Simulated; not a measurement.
## YbSi$_{2}$Os$_{2}$: reading a single point

```xyz
5
Lattice="0.0000 4.1754 0.0000 4.1754 0.0000 0.0000 2.0877 2.0877 -4.8783" Properties=species:S:1:pos:R:3 pbc="T T T"
Yb    0.0000    0.0000    0.0000
Os    2.0877    4.1754   -2.4392
Os    4.1754    2.0877   -2.4392
Si    2.0877    2.0877   -1.2196
Si    4.1754    4.1754   -3.6587
```

The numbers come from plane-wave PAW DFT: PBE, spin-orbit coupling, 420 eV, 5×5×5 Γ-centred k points, gaussian occupations (width 0.0829 eV). Nothing was relaxed.

The state carries no moments; the state need not be the lowest.

- At the Fermi level: It is a metal, with about 15 states/eV a cell as the mean within 0.25 eV of the Fermi level, mostly Yb f (76 %) and Os d (16 %).
- Charges: Bader charges in e: Yb +1.51, Si +0.45, Os -1.20. In the mean Yb gives up most and Os takes most.
- Formation energy: -0.58 eV an atom against the elements' usual phases (free molecules for gases, crystals otherwise, with no correction for O₂ or N₂), so it is bound against them; other compounds may still compete. Relaxing would lower it.
- Forces: The largest is on Si4 (and as large on other atoms): 0.52 eV/Å, components (0.00, 0.00, -0.52). It makes 60° with the line to a nearest neighbour, Os2 at 2.42 Å.
- Stress: The pressure is -2.6 GPa (compression positive), so with the atoms held at these fractions the cell would first shrink. The principal stresses -3.3, -3.3, -1.2 GPa differ, so its shape would change too.

Origin: a database entry at a rescaled volume. Caveats: the k mesh is coarse if the cell is a metal; the SCF threshold is loose for a stress; f levels without a U or exact exchange are poorly placed.

Timing: the run behind this (5 atoms in its input) needed 3.9 min of wall time on 2 threads of AMD EPYC 9R45 (Zen 5). The command was `dft run input.yaml --threads 2 --pin off --max-ram 5120MiB --backend cpu --events-out ev --progress --plain --runs-dir out`. The host was shared with other jobs. The program was a development build.
